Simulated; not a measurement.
# TaC: single point with PBE

TaC:

```xyz
2
Lattice="0.0000 2.2230 2.2230 2.2230 0.0000 2.2230 2.2230 2.2230 0.0000" Properties=species:S:1:pos:R:3 pbc="T T T"
Ta    0.0000    0.0000    0.0000
C     2.2230    2.2230    2.2230
```

```yaml
Program: an electronic-structure code
Task: single point
Functional: PBE
Potentials_or_basis: built-in PAW
Cutoff: "420 eV (not typed: the program's choice for these potentials)"
k_mesh: 10 × 10 × 10
Occupations: gaussian, width 0.011 eV
Spin: no spin polarisation
```

```json
{
 "Pressure": "6.6 GPa",
 "Band gap on the k mesh": "none (metal or under the smearing width)"
}
```

Levels at points of the mesh, in eV from the Fermi level:
```
             k point  band 6  band 7  band 8  band 9  band 10  band 11  band 12  band 13
  (0.00, 0.00, 0.00)   -1.26   -1.26   -1.26   -0.42    -0.42    -0.42     0.76     0.76
 (0.00, 0.00, -0.50)   -8.70   -5.44   -5.44    2.84     2.84     3.82     5.44    10.11
(0.00, -0.50, -0.50)   -4.55   -4.50   -1.70   -1.70     2.73     4.23     4.23     7.06
```

Run time: 0.69 s on 2 threads of Arm Neoverse V1 (shared host), peak memory 0.27 GiB.

Caveat: the pressure holds a Pulay correction of +0.3 GPa for the finite cutoff. Spin-orbit coupling is left out, which matters for the levels of Ta.
